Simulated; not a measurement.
Levels of theory for H4NBr (P-43m)

All numbers come from an electronic-structure code. The values are computed, non-magnetic, and not measurements.

A 6-atom cell of H4NBr started from a crystallographic database with hydrogen sites as listed, relaxed with r2SCAN+rVV10. The symmetry is P-43m (No. 215, cubic); conventional cell a = 3.986 Å, 10.55 Å³ an atom. H has 1 N at 1.03 Å and 1 Br at 2.42 Å; Br has 4 H at 2.42 Å; N has 4 H at 1.03 Å.

```cif
data_structure
_symmetry_space_group_name_H-M 'P-43m'
_symmetry_Int_Tables_number 215
_cell_length_a 3.9858
_cell_length_b 3.9858
_cell_length_c 3.9858
_cell_angle_alpha 90.000
_cell_angle_beta 90.000
_cell_angle_gamma 90.000
_cell_volume 63.32
loop_
_atom_site_label
_atom_site_type_symbol
_atom_site_symmetry_multiplicity
_atom_site_Wyckoff_symbol
_atom_site_fract_x
_atom_site_fract_y
_atom_site_fract_z
_atom_site_occupancy
H1 H 4 e 0.14957 0.14957 0.14957 1
Br1 Br 1 b 0.50000 0.50000 0.50000 1
N1 N 1 a 0.00000 0.00000 0.00000 1
```

Relaxed lattice by functional, symmetry kept:
```json
{"functional": "PBE-D3(BJ)", "k mesh": "6×6×6", "a (Å)": "3.990", "volume (Å³/atom)": "10.58"}
{"functional": "r2SCAN+rVV10", "k mesh": "6×6×6", "a (Å)": "3.986", "volume (Å³/atom)": "10.55"}
{"functional": "PBE-D4", "k mesh": "6×6×6", "a (Å)": "4.001", "volume (Å³/atom)": "10.67"}
```

Gaps on the r2SCAN+rVV10 cell, each the least over its mesh and the special points:

| level | k mesh | gap (eV) | kind | edges | least direct gap (eV) |
| --- | --- | --- | --- | --- | --- |
| LDA | 6×6×6 | 3.98 | indirect | M → Γ | 4.05 |
| PBE | 6×6×6 | 4.26 | indirect | M → Γ | 4.34 |
| PBE+SOC | 6×6×6 | 4.18 | direct | Γ | 4.18 |
| r2SCAN | 6×6×6 | 4.86 | indirect | M → Γ | 4.93 |
| HSE06 | 4×4×4 | 5.50 | indirect | M → Γ | 5.58 |
| DDH-PBE0 | 4×4×4 | 6.76 | indirect | M → Γ | 6.84 |
| PBE0 | 4×4×4 | 6.20 | indirect | M → Γ | 6.29 |
| r2SCAN0 | 4×4×4 | 6.54 | indirect | M → Γ | 6.62 |

PBE: smearing of 0.02 eV; the others have fixed occupations.
Wave cutoffs: 420 eV, 500 eV (r2SCAN, r2SCAN0).

With HSE06 the valence top lies at M and the conduction bottom at Γ, 5.50 eV higher; the smallest vertical gap, at Γ, is 5.58 eV. Spin-orbit coupling changes the PBE gap by -0.09 eV, to 4.18 eV, and turns it direct; at Γ the threefold valence level splits into a fourfold and a twofold level 0.49 eV apart, the fourfold one on top.

r2SCAN covers 49 % of the step from PBE to HSE06. For gaps to 0.1 eV, spin-orbit coupling (up to 0.16 eV here) has to be included. The levels disagree on the kind of gap: direct with PBE+SOC; indirect with LDA, PBE, r2SCAN, HSE06, DDH-PBE0, PBE0, r2SCAN0.

r2SCAN (ground state on 6×6×6): The clamped-ion dielectric constant comes out as 2.99 in all directions. Born charges, averaged over directions: H +0.55, Br -1.25, N -0.94 e. The program notes that the ground state's band table doesn't vouch for all the bands that the response reads. PBE (ground state on 6×6×6): The electronic dielectric tensor ε∞ is 3.13 in all directions. Born charges, averaged over directions: H +0.55, Br -1.25, N -0.96 e. The program notes that the ground state's band table doesn't vouch for all the bands that the response reads.

Only the levels marked +SOC include spin-orbit coupling.

The meshes of the hybrids are coarse, so their gaps aren't converged to the digits shown.

Time and hardware: 13 timed runs behind this (inputs of 6 atoms) took 0.89 to 22 s of wall time each (median 7 s), on 2 threads of AMD EPYC 7R13 (Zen 3), plus one NVIDIA H100 GPU for 7 of the runs. Of these: LDA single point, 0.89 s on 2 threads; r2SCAN single point, 2.1 s on 2 threads; PBE-D4 relaxation, 3.1 s on 2 threads; HSE06 single point, 7 s on one NVIDIA H100 GPU, with 2 threads; r2SCAN+rVV10 relaxation, 10 s on 2 threads; r2SCAN0 single point, 12 s on one NVIDIA H100 GPU, with 2 threads. This isn't a like-for-like benchmark. The hosts were shared, so the times are rough. The program was a development build.
